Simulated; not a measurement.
BeSe:

```xyz
2
Lattice="0.0000 2.5350 2.5350 2.5350 0.0000 2.5350 2.5350 2.5350 0.0000" Properties=species:S:1:pos:R:3 pbc="T T T"
Se    3.8025    3.8025    3.8025
Be    0.0000    0.0000    0.0000
```

A run of the program on this cell left the log below. Logs are shortened: lines on timing, memory, paths and dates and some standing lists are left out, and cuts for length are marked.

```text
Warning: RAYON_NUM_THREADS=2 ignored (pool sized by the plan → 2); use --threads N
scf.n_extra_bands = 6 over 18 filled bands (N_el = 18.0): the run solves 24 bands
Engine: dft, aarch64-unknown-linux-gnu
Pseudopotentials: kind: paw_fr
Pseudopotential: Se, paw_fr, valence charge 16, recommended cutoff 420 eV (normal), Se.paw#standard-fr
Pseudopotential: Be, paw_fr, valence charge 2, recommended cutoff 420 eV (normal), Be.paw#standard-fr
Functional definition: PBE
  parameter kappa = 0.804
  parameter beta = 0.06672455060314922
  exchange = pbe_x(kappa = kappa, mu = beta*pi^2/3)
  correlation = pbe_c(beta = beta)
non-collinear run that drives no moment, with spin-orbit: no starting moment large enough to seed its density (crystal.atoms[].spin), no starting occupations that ask for one, no magnetisation constraint and no magnetic field, so the semilocal B_xc is pinned to zero
Crystal: 2 atoms, lattice volume = 32.581 Å³
Basis set: ecut = 420 eV, 609 PW (Γ), exchange–correlation on 48×48×48 points (8 copies of the dense FFT grid, shifted against one another)
Bands: 24, of which v1, the nominal top of the filled ones, is band 18 counted from 1 (17 counted from 0)
Symmetry: 24 space group operations + 24 with time reversal
Magnetic group: BNS 216.75 (UNI 1577), of the structure as read, at distance tolerance 3.2e-5 Å
k-points: 20 of 343 (time reversal used)
Projection manifold: j_resolved (fully-relativistic pseudo-atomic orbitals)
Non-local potential: Se, projectors of the file, l = 0: 2, l = 1: 4, l = 2: 6, l = 3: 2
Non-local potential: Be, projectors of the file, l = 0: 2, l = 1: 4, l = 2: 2
PAW form: soft (Blöchl's): semilocal exchange-correlation on the pseudo side does not see the compensation charge
PAW one-centre angular grid: Se, 590 points (default); XC on 96 Gauss nodes
PAW one-centre angular grid: Be, 110 points (default); XC on 64 Gauss nodes
Initial density: superposition of atomic densities (chi_scale 0.1, normalization cell, long waves kept (reshape's long-wave potential 0.00 eV rms))
Initial wavefunctions: pseudopotential atomic-orbital guess
Functional: x = pbe(κ = 0.804, μ = 0.2195149727645171), c = pbe(β = 0.06672455060314922)
[... 8 lines left out ...]
SCF 1 converged in 7 iterations: F = -5563.564846 eV  dr2 = 2.08e-9
  greatest PAW one-centre occupation: 0.999 electrons in one spin orbital (limit 2), on the Se atom at site 0 (counted from 0), in its partial waves of l = 2
NSCF: frozen V_eff on 142 k-points
SCF converged after 7 iterations
Magnetization: |M| = 0.0000 μB,  M = (+0.0000, +0.0000, +0.0000) μB
Absolute magnetization: 0.0000 μB (∫|m|)
  site 0: m = (+0.0000, +0.0000, +0.0000) μB, |m| = 0.0000 μB  (R = 0.91 Å)
  site 1: m = (+0.0000, +0.0000, +0.0000) μB, |m| = 0.0000 μB  (R = 0.91 Å)
Free energy (F): -5563.564846 eV
Harris-Foulkes:  -5563.564846 eV  (|F-HF|=8.48e-10)
Internal energy: -5563.564846 eV  (E = F + TS)
E sigma→0 (E₀):  -5563.564846 eV
Fermi energy:    8.938309 eV
--- Per-component energies (eV) ---
  E_band       = -374.783598
  E_kinetic    = 140.733948
  E_local      = -2480.602810  (includes V_loc(G=0)·N_el)
  E_nonlocal   = -591.677683
  E_hartree    = 1229.098464
  E_xc         = -124.725248
  E_vxc        = -120.035235  (∫ρ·V_xc dr)
  E_paw        = -1970.676242  (= ΣΔE_a)
  E_vpaw       = 218.601330  (= ΣTr[D̂ρ^β])
  E_aug_tail   = -0.000583  (compensation charges beyond the density's cutoff)
  E_ewald      = -1765.714693
  E_smearing   = -0.000000  (= −TS)
  E_closure    = 0.000000  (closes the sum)
  Σ components = -5563.564846   (vs F -5563.564846, Δ=0.00e0)
--- Forces (eV/Å), atoms counted from 1 ---
  atom   1  Se     0.00000000    -0.00000000    -0.00000000
  atom   2  Be    -0.00000000     0.00000000     0.00000000
  max |Σ_I F_I| component: 3.60e-16 eV/Å
--- Stress (GPa, compression-positive) ---
        5.376254      -0.000000      -0.000000
       -0.000000       5.376254       0.000000
       -0.000000       0.000000       5.376254
  P = ⅓ Tr σ = 5.3763 GPa (53.763 kbar)
--- Band table (eV; the first three rows and the last of 20) ---
  k-point 0: bands = ["-39.7158", "-39.7158", "-39.7158", "-39.7158", "-38.8258", "-38.8258", "-38.8214", "-38.8214", "-38.8214", "-38.8214", "-6.5297", "-6.5297", "7.2573", "7.2573", "7.7029", "7.7029", "7.7029", "7.7029", "12.2541", "12.2541", "12.5570", "12.5570", "12.5790", "12.5790"]
  k-point 1: bands = ["-39.7157", "-39.7157", "-39.7156", "-39.7156", "-38.8256", "-38.8256", "-38.8215", "-38.8215", "-38.8213", "-38.8212", "-6.3174", "-6.3174", "5.8567", "5.8567", "7.1507", "7.1507", "7.4087", "7.4089", "12.2738", "12.2738", "13.0166", "13.0166", "13.0468", "13.0508"]
  k-point 2: bands = ["-39.7157", "-39.7156", "-39.7152", "-39.7152", "-38.8252", "-38.8252", "-38.8215", "-38.8215", "-38.8209", "-38.8208", "-5.7577", "-5.7577", "3.4273", "3.4273", "6.6452", "6.6452", "6.8994", "6.8997", "12.1563", "12.1563", "13.5657", "13.5657", "13.6009", "13.6061"]
  k-point 19: bands = ["-39.7152", "-39.7151", "-39.7149", "-39.7148", "-38.8246", "-38.8245", "-38.8210", "-38.8209", "-38.8207", "-38.8207", "-4.5817", "-4.5816", "2.7899", "2.9443", "3.2167", "3.3894", "4.6607", "4.6944", "12.6803", "12.7091", "15.0519", "15.0694", "15.7137", "15.7368"]
```

Write the input and the command behind it.

Band structure with PBE, spin-orbit coupling, no magnetisation. The files as run (others can give the same):

input.yaml
```yaml
crystal:
  lattice:
    - [0.0, 2.535, 2.535]
    - [2.535, 0.0, 2.535]
    - [2.535, 2.535, 0.0]
  atoms:
    - { symbol: Se, position: [0.75, 0.75, 0.75] }
    - { symbol: Be, position: [0.0, 0.0, 0.0] }
hamiltonian:
  xc: pbe
  pseudopotentials: { kind: paw_fr }
magnetization:
  noncollinear: true
  spin_orbit: true
kpoints:
  mp_grid: { grid: [7, 7, 7] }
  band_path:
    path:
      - [[0.0, 0.0, 0.0], [0.5, 0.0, 0.5], [0.5, 0.25, 0.75], [0.375, 0.375, 0.75], [0.0, 0.0, 0.0], [0.5, 0.5, 0.5], [0.625, 0.25, 0.625], [0.5, 0.25, 0.75], [0.5, 0.5, 0.5], [0.375, 0.375, 0.75]]
      - [[0.625, 0.25, 0.625], [0.5, 0.0, 0.5]]
    npoints: 14
scf:
  occupations: { method: fermi_dirac, width: 0.05 }
  n_extra_bands: 6
output:
  forces: true
  stress: true
  eigenvalues: true
  fatbands: false
```

Potentials or basis: built-in PAW.
Run with:
```bash
$ dft run input.yaml --threads 2 --pin off --max-ram 5632MiB --backend cpu --events-out ev --progress --plain --runs-dir out
```

Caveat: the k mesh misses the band edges, so the gap on the mesh is wider than the one along the path.

The PBE band structure with spin-orbit coupling behind this (2 atoms in its input) took 6.6 s (wall time) on 2 threads of Arm Neoverse V2, with a peak memory of 0.38 GiB. The host was shared with other jobs. The program was a development build.
